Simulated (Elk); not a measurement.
## Compton profiles of ZnS (F-43m)

```
Zn S
1.0
     0.00000    2.70200    2.70200
     2.70200    0.00000    2.70200
     2.70200    2.70200    0.00000
Zn S
1 1
Cartesian
  4.0530 4.0530 4.0530
  0.0000 0.0000 0.0000
```

Level of theory, where no other is named: PBEsol, all-electron APW+lo in Elk 11.2.3 with local patches, scalar-relativistic. k mesh 10×10×10, Fermi-Dirac smearing of 0.027 eV, RKmax 7.5. Cell and positions are as listed in the database, not relaxed.

The momentum density of the 24 electrons in bands (cores left out) is summed up to 8 bohr⁻¹ and integrated over planes: J(p) = ∬ ρ(p) d²p⊥, in electrons a cell per bohr⁻¹, impulse approximation, no correlation correction.

**Question.** What are the directional profiles (Cartesian directions)?

**Answer.** 

| p (bohr⁻¹) | J[100] | J[110] | J[111] |
| --- | --- | --- | --- |
| 0.00 | 7.767 | 7.717 | 7.732 |
| 0.25 | 7.521 | 7.474 | 7.414 |
| 0.50 | 6.513 | 6.445 | 6.550 |
| 0.75 | 4.972 | 5.201 | 5.095 |
| 1.00 | 3.646 | 3.607 | 3.667 |
| 1.25 | 2.927 | 2.876 | 2.904 |
| 1.50 | 2.491 | 2.498 | 2.479 |
| 1.75 | 2.155 | 2.161 | 2.149 |
| 2.00 | 1.866 | 1.851 | 1.864 |
| 2.25 | 1.607 | 1.606 | 1.602 |
| 2.50 | 1.372 | 1.376 | 1.361 |
| 2.75 | 1.160 | 1.155 | 1.151 |
| 3.00 | 0.973 | 0.971 | 0.973 |
| 3.25 | 0.809 | 0.814 | 0.818 |
| 3.50 | 0.669 | 0.671 | 0.678 |
| 3.75 | 0.551 | 0.547 | 0.553 |
| 4.00 | 0.453 | 0.452 | 0.448 |

**Question.** How many electrons have |p| along the first direction under 4 bohr⁻¹, and how large is the anisotropy?

**Answer.** Twice the area under J[100] is 21.67 (the cutoff trims the planes, and the coarse grid in p adds an error of a per cent or so) of 24; the rest lies at higher momentum, in the tails that orthogonality to the cores and any tightly bound shells give, or beyond the cutoff. Against J[100], the largest difference is J[110] − J[100] near p = 0.75, 0.230, or 3.0 % of J(0).

Known limits: an audit marked the listed cell as up to 0.3 per cent off later refinements; this read-out of Elk was held against a second program or published values on a few crystals only; momentum cutoff trims the tails of tight shells.

The Elk run behind this (2 atoms in its input, one SCF iteration) needed 2.9 min of wall time on one thread of Arm Neoverse N1. Launch command: `OMP_NUM_THREADS=1 elk`. The host was shared, so the time is rough.
